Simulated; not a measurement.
# BaMn2Sb2 (I4/mmm): notebook

Runs on BaMn2Sb2. Level: PBE. Tasks: single point.

Program: an electronic-structure code. These are calculated values, not measurements. Logs are shortened: lines on timing, memory, paths and dates and some standing lists are left out, and cuts for length are marked.

**Experimental background.**

“Structure-Property Relationship in Layered BaMn2Sb2 and Ba2Mn3Sb2O2”, 2019, arxiv:1901.01320 reports, for a bulk crystal of BaMn2Sb2: band gap 0.411 eV (from transport).

The runs below are set against these values where they give the same quantity.

## Step 1: The crystal as given

The structure is tetragonal, space group I4/mmm (No. 139). The conventional cell has a = 4.530 Å, b = 4.530 Å, c = 12.944 Å, α = 90.00°, β = 90.00°, γ = 90.00°. Ba (site symmetry 4/mmm) has 8 Sb at 3.66 Å and 8 Mn at 3.95 Å as nearest neighbours. Sb (site symmetry 4mm) is surrounded by 4 Mn at 2.70 Å. Around Mn (site symmetry -4m2) lie 4 Sb at 2.70 Å.

The cell is a database's computed one.

## Step 2: Single point, PBE, collinear spin, ferrimagnetic start

input.yaml

```yaml
crystal:
  lattice:
    - [-2.265153, 2.265153, 6.471912]
    - [2.265153, -2.265153, 6.471912]
    - [2.265153, 2.265153, -6.471912]
  atoms:
    - { symbol: Ba, position: [0.0, 0.0, 0.0] }
    - { symbol: Sb, position: [0.363767, 0.363767, 0.0] }
    - { symbol: Sb, position: [0.636233, 0.636233, 0.0] }
    - { symbol: Mn, position: [0.25, 0.75, 0.5], spin: 4.0 }
    - { symbol: Mn, position: [0.75, 0.25, 0.5], spin: -2.0 }
hamiltonian:
  xc: pbe
  pseudopotentials: { kind: paw }
magnetization:
  spin_polarized: true
kpoints:
  mp_grid: { grid: [8, 8, 8] }
scf:
  occupations: { method: fermi_dirac, width: 0.05 }
output:
  forces: true
  stress: true
  eigenvalues: true
```

Potentials or basis: built-in PAW.

Command:

```bash
> dft run input.yaml --threads 2 --pin off --max-ram 5632MiB --backend cpu --events-out ev --progress --plain --runs-dir out
```

The program printed:

```text
Warning: RAYON_NUM_THREADS=2 ignored (pool sized by the plan → 2); use --threads N
basis.fft_grid_basis auto: the FFT boxes are laid along the combinations [[1, 0, 1], [0, 1, 1], [0, 0, 1]] of the cell's own vectors, 4.530, 4.530 and 7.221 Å long. The dense box has 32×32×50 points. Along the cell's own vectors, as sized, it would have 50×50×50, 2.44 times as many. Of the 8 symmetry operations that the crystal satisfies within crystal.symmetry.tolerance (time reversal apart; of a slab, those that keep its plane) the dense box along the cell's own vectors carries 8, and the one as laid loses 6 of those. basis.fft_grid_basis: typed keeps the cell's own vectors: state it where this run's energies or levels are differenced outside the engine with another run's, or held beside a run that keeps those vectors.
Engine: dft, aarch64-unknown-linux-gnu
Pseudopotentials: kind: paw
Pseudopotential: Ba, paw, valence charge 10, recommended cutoff 420 eV (normal), Ba.paw
Pseudopotential: Sb, paw, valence charge 15, recommended cutoff 420 eV (normal), Sb.paw
Pseudopotential: Mn, paw, valence charge 15, recommended cutoff 420 eV (normal), Mn.paw
Functional definition: PBE
  parameter kappa = 0.804
  parameter beta = 0.06672455060314922
  exchange = pbe_x(kappa = kappa, mu = beta*pi^2/3)
  correlation = pbe_c(beta = beta)
Crystal: 5 atoms, lattice volume = 132.827 Å³
Basis set: ecut = 420 eV, 2573 PW (Γ), FFT grids on a1+a3, a2+a3, a3, exchange–correlation on 64×64×100 points (8 copies of the dense FFT grid, shifted against one another)
Bands: 46, of which v1, the nominal top of the filled ones, is band 35 counted from 1 (34 counted from 0)
Symmetry: 8 space group operations
Space group: I-4m2 (ITA 119), of the structure as read, at distance tolerance 5.1e-5 Å
Magnetic group: BNS 119.315 (UNI 975), of the structure as read, at distance tolerance 5.1e-5 Å
k-points: 59 of 512 (time reversal used)
Non-local potential: Ba, projectors of the file, l = 0: 3, l = 1: 2, l = 2: 2, l = 3: 2
Non-local potential: Sb, projectors of the file, l = 0: 2, l = 1: 2, l = 2: 2, l = 3: 2
Non-local potential: Mn, projectors of the file, l = 0: 3, l = 1: 2, l = 2: 3, l = 3: 1
PAW form: soft (Blöchl's): semilocal exchange-correlation on the pseudo side does not see the compensation charge
PAW one-centre angular grid: Ba, 194 points (default); XC on 64 Gauss nodes
PAW one-centre angular grid: Sb, 590 points (default); XC on 64 Gauss nodes
PAW one-centre angular grid: Mn, 590 points (default); XC on 64 Gauss nodes
Initial density: superposition of atomic densities (chi_scale 0.1, normalization cell, long waves kept (reshape's long-wave potential 0.01 eV rms))
Starting moments: Σ|m| = 6 μB on 2 of 5 sites
Initial wavefunctions: pseudopotential atomic-orbital guess
Functional: x = pbe(κ = 0.804, μ = 0.2195149727645171), c = pbe(β = 0.06672455060314922)
SCF iter   1: F=—  HF=-26718.015017 eV  |F-HF|=—  |Δ(HF+E_count)|=         —  Δρ=6.77e-2 (↑5.46e-2 ↓6.77e-2)  dr2=3.20e0  dr2_m=4.17e0  M=0.077 μB ∫|m|=8.038 μB  β_m=0.30  ethr=3.10e-3  ⟨swp⟩=9.2  Hψ=25338  notcnv=0  defer=51
Mixer restart at iter 1: flushing history
preconditioner: auto → Kerker (q_TF=auto, 2.452 Å⁻¹)  [metal: Δε(μ)=0.021 eV  Ē_g=7.716 eV  σ=0.050 eV  W_gap=0.10  n_scr=32 (ndim 8)  ℏωp=18.2 eV  f_vac=0.000  D(μ)=1.54/eV (n_scr^D=2)]
spin=Collinear: Kerker preconditioning applied to the charge; magnetization (m = ρ↑ − ρ↓) channel mixes plain (no charge-response kernel on spin).
SCF iter   2: F=—  HF=-26718.088756 eV  |F-HF|=—  |Δ(HF+E_count)|=   7.37e-2  Δρ=4.68e-2 (↑3.82e-2 ↓4.68e-2)  dr2=1.69e0  dr2_m=2.02e0  M=0.045 μB ∫|m|=8.047 μB  β_m=0.63  ethr=3.10e-3  ⟨swp⟩=2.9  Hψ=7884  notcnv=0  defer=234
SCF iter   3: F=—  HF=-26718.196565 eV  |F-HF|=—  |Δ(HF+E_count)|=   1.08e-1  Δρ=6.75e-3 (↑5.94e-3 ↓6.75e-3)  dr2=2.27e-1  dr2_m=1.09e-2  M=0.002 μB ∫|m|=8.145 μB  β_m=0.61  ethr=2.41e-3  ⟨swp⟩=3.6  Hψ=12670  notcnv=0  defer=237
SCF iter   4: F=—  HF=-26718.185881 eV  |F-HF|=—  |Δ(HF+E_count)|=   1.07e-2  Δρ=3.10e-3 (↑3.10e-3 ↓2.11e-3)  dr2=3.19e-2  dr2_m=2.18e-3  M=-0.000 μB ∫|m|=8.160 μB  β_m=0.74  ethr=3.25e-4  ⟨swp⟩=3.2  Hψ=12106  notcnv=0  defer=256
SCF iter   5: F=—  HF=-26718.181429 eV  |F-HF|=—  |Δ(HF+E_count)|=   4.45e-3  Δρ=1.13e-3 (↑1.13e-3 ↓9.93e-4)  dr2=7.01e-3  dr2_m=7.99e-5  M=-0.000 μB ∫|m|=8.201 μB  β_m=0.87  ethr=4.55e-5  ⟨swp⟩=2.1  Hψ=10424  notcnv=0  defer=255
SCF iter   6: F=—  HF=-26718.184118 eV  |F-HF|=—  |Δ(HF+E_count)|=   2.69e-3  Δρ=1.70e-3 (↑6.48e-4 ↓1.70e-3)  dr2=5.31e-3  dr2_m=4.78e-4  M=-0.000 μB ∫|m|=8.225 μB  β_m=0.74  ethr=1.00e-5  ⟨swp⟩=2.1  Hψ=10504  notcnv=0  defer=255
SCF iter   7: F=—  HF=-26718.183490 eV  |F-HF|=—  |Δ(HF+E_count)|=   6.27e-4  Δρ=3.96e-4 (↑2.94e-4 ↓3.96e-4)  dr2=7.06e-4  dr2_m=4.44e-5  M=-0.000 μB ∫|m|=8.230 μB  β_m=0.86  ethr=7.58e-6  ⟨swp⟩=2.0  Hψ=10356  notcnv=0  defer=255
SCF iter   8: F=—  HF=-26718.183557 eV  |F-HF|=—  |Δ(HF+E_count)|=   6.64e-5  Δρ=2.58e-4 (↑2.58e-4 ↓2.15e-4)  dr2=2.96e-4  dr2_m=4.80e-6  M=0.000 μB ∫|m|=8.229 μB  β_m=0.93  ethr=1.01e-6  ⟨swp⟩=2.0  Hψ=9476  notcnv=0  defer=255
SCF iter   9: F=—  HF=-26718.183572 eV  |F-HF|=—  |Δ(HF+E_count)|=   1.55e-5  Δρ=9.96e-5 (↑9.96e-5 ↓7.19e-5)  dr2=5.28e-5  dr2_m=1.04e-6  M=0.000 μB ∫|m|=8.228 μB  β_m=0.97  ethr=4.23e-7  ⟨swp⟩=2.0  Hψ=7400  notcnv=0  defer=255
SCF iter  10: F=—  HF=-26718.183573 eV  |F-HF|=—  |Δ(HF+E_count)|=   1.20e-6  Δρ=3.34e-5 (↑3.34e-5 ↓3.19e-5)  dr2=8.96e-6  dr2_m=1.26e-7  M=0.000 μB ∫|m|=8.228 μB  β_m=0.98  ethr=7.54e-8  ⟨swp⟩=2.4  Hψ=9148  notcnv=0  defer=255
SCF iter  11: F=—  HF=-26718.183573 eV  |F-HF|=—  |Δ(HF+E_count)|=   3.88e-8  Δρ=1.81e-5 (↑1.42e-5 ↓1.81e-5)  dr2=1.92e-6  dr2_m=1.11e-8  M=0.000 μB ∫|m|=8.228 μB  β_m=0.99  ethr=1.28e-8  ⟨swp⟩=1.7  Hψ=6448  notcnv=0  defer=255
SCF iter  12: F=—  HF=-26718.183573 eV  |F-HF|=—  |Δ(HF+E_count)|=   2.00e-7  Δρ=2.01e-6 (↑1.97e-6 ↓2.01e-6)  dr2=2.92e-8  dr2_m=5.49e-10  M=0.000 μB ∫|m|=8.228 μB  β_m=1.00  ethr=2.75e-9  ⟨swp⟩=2.0  Hψ=7142  notcnv=0  defer=255
SCF iter  13: F=-26718.183573 eV  HF=-26718.183573 eV  |F-HF|=6.45e-8  |Δ(HF+E_count)|=   6.51e-9  Δρ=3.70e-6 (↑3.70e-6 ↓2.97e-6)  dr2=7.02e-8  dr2_m=4.37e-10  M=-0.000 μB ∫|m|=8.228 μB  ethr=4.17e-11  ⟨swp⟩=11.7  Hψ=27498  notcnv=0
SCF 1 converged in 13 iterations: F = -26718.183573 eV  dr2 = 7.02e-8
SCF converged after 13 iterations
Magnetization: -0.0000 μB (35.0000 up, 35.0000 down)
Absolute magnetization: 8.2373 μB (∫|ρ↑−ρ↓|, with the PAW one-centre terms)
Spin contamination: 4.0914 ħ² per cell (⟨S²⟩ above its minimum at these occupations)
Per-site moments (μB) at R_I (Å): [(1.7802386938821937e-6, 1.5083817653356155), (5.276314449898093e-6, 1.1144685909471637), (5.276314449656098e-6, 1.1144685909471637), (3.672137051472259, 1.1144685909471637), (-3.6721555937894594, 1.1144685909471637)]
Free energy (F): -26718.183573 eV
Harris-Foulkes:  -26718.183573 eV  (|F-HF|=6.45e-8)
Internal energy: -26718.179419 eV  (E = F + TS)
E sigma→0 (E₀):  -26718.181496 eV
Entropy (-TS):   -0.004154 eV (-0.831 meV/atom)
Fermi energy:    10.760222 eV
--- Per-component energies (eV) ---
  E_band       = -943.276832
  E_kinetic    = 1188.794170
  E_local      = -9374.680909  (includes V_loc(G=0)·N_el)
  E_nonlocal   = 1281.871985
  E_hartree    = 4110.486386
  E_xc         = -669.816852
  E_vxc        = -615.944094  (∫ρ·V_xc dr)
  E_paw        = -16990.275226  (= ΣΔE_a)
  E_vpaw       = -1644.297770  (= ΣTr[D̂ρ^β])
  E_aug_tail   = -0.000024  (compensation charges beyond the density's cutoff)
  E_ewald      = -6264.558950
  E_smearing   = -0.004154  (= −TS)
  E_closure    = -0.000000  (closes the sum)
  Σ components = -26718.183573   (vs F -26718.183573, Δ=0.00e0)
--- Forces (eV/Å), atoms counted from 1 ---
  atom   1  Ba     0.00000000     0.00000000    -0.00000000
  atom   2  Sb    -0.00000000     0.00000000    -0.02870567
  atom   3  Sb     0.00000000     0.00000000     0.02870567
  atom   4  Mn    -0.00000000     0.00000000    -0.00000000
  atom   5  Mn     0.00000000     0.00000000     0.00000000
  max |Σ_I F_I| component: 3.47e-18 eV/Å
--- Stress (GPa, compression-positive) ---
       -0.579748       0.000000      -0.000000
        0.000000      -0.579748       0.000000
       -0.000000       0.000000       1.750954
  P = ⅓ Tr σ = 0.1972 GPa (1.972 kbar)
--- Band table (eV; the first three rows and the last of 118) ---
  k-point 0 ↑: bands = ["-70.4880", "-66.5653", "-39.3010", "-39.2167", "-39.2167", "-35.4070", "-35.3890", "-35.3890", "-17.7764", "-17.7764", "-17.7698", "-17.7652", "-17.7652", "-17.7566", "-17.7513", "-17.7407", "-17.7362", "-17.7335", "-17.5073", "-2.7961", "-2.6706", "-2.6706", "0.2231", "1.9536", "5.9621", "7.4102", "7.4102", "7.6999", "7.9889", "8.3417", "8.5410", "8.5410", "10.2340", "10.2340", "10.5852", "11.0341", "11.1896", "11.7709", "12.7830", "12.7830", "12.9068", "13.8059", "13.8309", "14.3264", "14.5807", "14.7181"]
  k-point 1 ↑: bands = ["-70.4880", "-66.5653", "-39.3010", "-39.2167", "-39.2167", "-35.4070", "-35.3891", "-35.3891", "-17.7784", "-17.7765", "-17.7695", "-17.7660", "-17.7651", "-17.7563", "-17.7506", "-17.7404", "-17.7365", "-17.7338", "-17.5014", "-2.7748", "-2.7386", "-2.7039", "0.4304", "1.9111", "6.1577", "7.2062", "7.4328", "7.6967", "7.7914", "8.2196", "8.4740", "8.5707", "9.7363", "9.7505", "10.6692", "11.2751", "11.3469", "11.8051", "12.2188", "13.0450", "13.5009", "13.5802", "14.2112", "14.3350", "14.6870", "15.1028"]
  k-point 2 ↑: bands = ["-70.4880", "-66.5653", "-39.3009", "-39.2168", "-39.2167", "-35.4069", "-35.3892", "-35.3892", "-17.7815", "-17.7765", "-17.7690", "-17.7673", "-17.7648", "-17.7555", "-17.7490", "-17.7397", "-17.7392", "-17.7345", "-17.4877", "-2.8473", "-2.7833", "-2.7289", "0.8712", "1.8545", "6.2363", "6.8694", "7.1489", "7.5120", "8.0373", "8.1611", "8.4480", "8.4522", "9.1456", "9.2759", "10.7416", "11.1545", "11.4705", "11.8367", "11.9410", "12.7211", "13.5823", "13.8024", "13.9998", "14.3080", "14.7149", "15.0484"]
  k-point 58 ↓: bands = ["-70.4878", "-66.5655", "-39.3008", "-39.2165", "-39.2165", "-35.4072", "-35.3892", "-35.3892", "-17.7775", "-17.7775", "-17.7702", "-17.7641", "-17.7641", "-17.7585", "-17.7493", "-17.7406", "-17.7356", "-17.7341", "-17.5069", "-2.8458", "-2.6707", "-2.6707", "0.8581", "1.1287", "6.7724", "7.3614", "7.3614", "7.4694", "7.9906", "8.5761", "8.5761", "9.0867", "9.5331", "10.3464", "10.3464", "10.8743", "10.9114", "11.7790", "12.3066", "13.0401", "13.0401", "13.6026", "14.2685", "14.2932", "14.8127", "15.0697"]
```

It took 58 s on 2 threads of Arm Neoverse V2, shared host; peak memory 0.77 GiB.

Results:

- Free energy: -26718.1836 eV
- Pressure: 0.2 GPa
- Largest force: 0.029 eV/Å
- Band gap on the k mesh: none (metal or under the smearing width)
- Net moment: 0.00 μB per cell
- Absolute moment: 8.24 μB per cell
- Site moments: Ba +0.00; Sb +0.00; Mn +3.67, -3.67 μB

Forces in eV/Å, atoms in the order of the input:
```
Ba   0.000  0.000  0.000
Sb   0.000  0.000 -0.029
Sb   0.000  0.000  0.029
Mn   0.000  0.000  0.000
Mn   0.000  0.000  0.000
```

## Step 3: Single point, PBE, collinear spin, random start

input.yaml, as its differences from that of step 2:

```diff
@@ -9,4 +9,4 @@
     - { symbol: Sb, position: [0.636233, 0.636233, 0.0] }
-    - { symbol: Mn, position: [0.25, 0.75, 0.5], spin: 4.0 }
-    - { symbol: Mn, position: [0.75, 0.25, 0.5], spin: -2.0 }
+    - { symbol: Mn, position: [0.25, 0.75, 0.5], spin: -0.87 }
+    - { symbol: Mn, position: [0.75, 0.25, 0.5], spin: 2.32 }
 hamiltonian:
```

Potentials or basis: built-in PAW.

Command:

```bash
> dft run input.yaml --threads 2 --pin off --max-ram 5632MiB --backend cpu --events-out ev --progress --plain --runs-dir out
```

The program printed:

```text
Warning: RAYON_NUM_THREADS=2 ignored (pool sized by the plan → 2); use --threads N
basis.fft_grid_basis auto: the FFT boxes are laid along the combinations [[1, 0, 1], [0, 1, 1], [0, 0, 1]] of the cell's own vectors, 4.530, 4.530 and 7.221 Å long. The dense box has 32×32×50 points. Along the cell's own vectors, as sized, it would have 50×50×50, 2.44 times as many. Of the 8 symmetry operations that the crystal satisfies within crystal.symmetry.tolerance (time reversal apart; of a slab, those that keep its plane) the dense box along the cell's own vectors carries 8, and the one as laid loses 6 of those. basis.fft_grid_basis: typed keeps the cell's own vectors: state it where this run's energies or levels are differenced outside the engine with another run's, or held beside a run that keeps those vectors.
[... 88 lines left out ...]
  k-point 2 ↑: bands = ["-70.4880", "-66.5654", "-39.3009", "-39.2167", "-39.2167", "-35.4070", "-35.3894", "-35.3893", "-17.7815", "-17.7765", "-17.7690", "-17.7673", "-17.7648", "-17.7555", "-17.7490", "-17.7397", "-17.7391", "-17.7345", "-17.4877", "-2.8473", "-2.7833", "-2.7289", "0.8712", "1.8545", "6.2363", "6.8694", "7.1489", "7.5120", "8.0373", "8.1611", "8.4480", "8.4522", "9.1456", "9.2759", "10.7415", "11.1544", "11.4704", "11.8366", "11.9410", "12.7211", "13.5822", "13.8024", "13.9998", "14.3080"]
  k-point 58 ↓: bands = ["-70.4880", "-66.5655", "-39.3009", "-39.2166", "-39.2166", "-35.4071", "-35.3892", "-35.3892", "-17.7775", "-17.7775", "-17.7702", "-17.7641", "-17.7641", "-17.7585", "-17.7493", "-17.7406", "-17.7356", "-17.7341", "-17.5069", "-2.8458", "-2.6707", "-2.6707", "0.8581", "1.1287", "6.7723", "7.3614", "7.3614", "7.4693", "7.9905", "8.5761", "8.5761", "9.0867", "9.5331", "10.3464", "10.3464", "10.8743", "10.9113", "11.7790", "12.3067", "13.0401", "13.0401", "13.6026", "14.2685", "14.2932"]
```

Wall time 57 s (2 threads of Arm Neoverse V2, shared host); peak memory 0.76 GiB.

Results:

| Quantity | Value |
| --- | --- |
| Free energy | -26718.1836 eV |
| Pressure | 0.2 GPa |
| Largest force | 0.029 eV/Å |
| Band gap on the k mesh | none (metal or under the smearing width) |
| Net moment | 0.00 μB per cell |
| Absolute moment | 8.24 μB per cell |
| Site moments | Ba -0.00; Sb -0.00; Mn -3.67, +3.67 μB |

Forces on the atoms (eV/Å):
```
Ba   0.000  0.000  0.000
Sb   0.000  0.000 -0.029
Sb   0.000  0.000  0.029
Mn   0.000  0.000  0.000
Mn   0.000  0.000  0.000
```

## Step 4: Single point, PBE, non-collinear spin, random start

input.yaml

```yaml
crystal:
  lattice:
    - [-2.265153, 2.265153, 6.471912]
    - [2.265153, -2.265153, 6.471912]
    - [2.265153, 2.265153, -6.471912]
  atoms:
    - { symbol: Ba, position: [0.0, 0.0, 0.0] }
    - { symbol: Sb, position: [0.363767, 0.363767, 0.0] }
    - { symbol: Sb, position: [0.636233, 0.636233, 0.0] }
    - { symbol: Mn, position: [0.25, 0.75, 0.5], spin: 0.87, spin_axis: [-0.78, -0.252, 0.291] }
    - { symbol: Mn, position: [0.75, 0.25, 0.5], spin: 2.32, spin_axis: [-1.396, 0.921, -1.608] }
hamiltonian:
  xc: pbe
  pseudopotentials: { kind: paw }
magnetization:
  noncollinear: true
  spin_orbit: false
kpoints:
  mp_grid: { grid: [6, 6, 6] }
scf:
  occupations: { method: fermi_dirac, width: 0.05 }
output:
  forces: true
  stress: true
  eigenvalues: true
  write_density: true
  write_potential: true
  elf: true
  volumetric_format: npy
```

Command:

```bash
> dft run input.yaml --threads 2 --pin off --max-ram 5632MiB --backend cpu --events-out ev --progress --plain --runs-dir out
```

It took 2.6 min on 2 threads of Arm Neoverse V2, shared host; peak memory 1 GiB.

The run converged. Its results:

```yaml
Free_energy: -26718.1817 eV
Pressure: 0.2 GPa
Largest_force: 0.027 eV/Å
Band_gap_on_the_k_mesh: none (metal or under the smearing width)
Net_moment: 0.00 μB per cell
Absolute_moment: 8.24 μB per cell
```

Forces on the atoms (eV/Å):
```
Ba   0.000  0.000  0.000
Sb   0.000  0.000 -0.027
Sb   0.000  0.000  0.027
Mn   0.000  0.000  0.000
Mn   0.000  0.000  0.000
```

Stress tensor (GPa, compression positive):
```
-0.57  0.00  0.00
 0.00 -0.57  0.00
 0.00  0.00  1.73
```

Levels at points of the mesh, in eV from the Fermi level:
| k point | band 67 | band 68 | band 69 | band 70 | band 71 | band 72 | band 73 | band 74 |
| --- | --- | --- | --- | --- | --- | --- | --- | --- |
| (0.00, 0.00, 0.00) | -0.50 | -0.50 | -0.15 | -0.15 | 0.30 | 0.30 | 0.45 | 0.45 |
| (0.00, 0.00, -0.50) | -1.80 | -1.80 | -0.85 | -0.85 | 0.13 | 0.13 | 0.71 | 0.71 |
| (0.00, -0.50, 0.00) | -1.01 | -1.01 | -0.44 | -0.44 | 0.43 | 0.43 | 0.81 | 0.81 |
| (-0.50, -0.50, -0.50) | -0.39 | -0.39 | -0.39 | -0.39 | 0.14 | 0.14 | 0.18 | 0.18 |

Moments on the atoms (μB; x, y, z):
```
Ba   0.00  0.00  0.00
Sb   0.00  0.00  0.00
Sb   0.00  0.00  0.00
Mn  -0.27 -1.87  2.87
Mn   0.27  1.87 -2.87
```

Caveat: the starting moments weren't kept.

## Step 5: The runs side by side

| spin | k mesh | gap on the mesh (eV) | pressure (GPa) | moment (μB) | largest force (eV/Å) |
| --- | --- | --- | --- | --- | --- |
| collinear, ferrimagnetic start | 8 × 8 × 8 | none | 0.2 | 0.00 | 0.03 |
| collinear, random start | 8 × 8 × 8 | none | 0.2 | 0.00 | 0.03 |
| non-collinear, random start | 6 × 6 × 6 | none | 0.2 | 0.00 | 0.03 |

Alike in all rows: task single point; level PBE; potentials or basis built-in PAW; cell as given; cutoff (eV) 420; smearing fermi-dirac 0.05 eV.

Every run on the cell as given and a fine mesh finds a metal.

Caveats: the starting moments weren't kept (some runs).

Total energies depend on the potentials used, so only differences within one code and one set of settings carry meaning.

## Step 6: Against experiment

Step 2. A measured gap of BaMn2Sb2 is 0.411 eV (from transport; “Structure-Property Relationship in Layered BaMn2Sb2 and Ba2Mn3Sb2O2”, 2019, arxiv:1901.01320); the calculated 0.00 eV misses it by -0.41 eV. Spin-orbit coupling on Ba, Sb is left out. The value is that of PBE on a finite k mesh, which can miss the band edges, without temperature or zero-point motion. Semilocal functionals fall short of measured gaps as a rule. The run's magnetic order (collinear spin, ferrimagnetic start) needn't be the measured crystal's. The cell is a database's relaxed one, not the measured one, which moves gaps too.

Step 3. A measured gap of BaMn2Sb2 is 0.411 eV (from transport; “Structure-Property Relationship in Layered BaMn2Sb2 and Ba2Mn3Sb2O2”, 2019, arxiv:1901.01320); the calculated 0.00 eV misses it by -0.41 eV. Spin-orbit coupling on Ba, Sb is left out. The value is that of PBE on a finite k mesh, which can miss the band edges, without temperature or zero-point motion. Semilocal functionals fall short of measured gaps as a rule. The run's magnetic order (collinear spin, random start) needn't be the measured crystal's. The cell is a database's relaxed one, not the measured one, which moves gaps too.

Step 4. A measured gap of BaMn2Sb2 is 0.411 eV (from transport; “Structure-Property Relationship in Layered BaMn2Sb2 and Ba2Mn3Sb2O2”, 2019, arxiv:1901.01320); the calculated 0.00 eV misses it by -0.41 eV. Spin-orbit coupling on Ba, Sb is left out. The value is that of PBE on a finite k mesh, which can miss the band edges, without temperature or zero-point motion. Semilocal functionals fall short of measured gaps as a rule. The run's magnetic order (non-collinear spin, random start) needn't be the measured crystal's. The cell is a database's relaxed one, not the measured one, which moves gaps too.
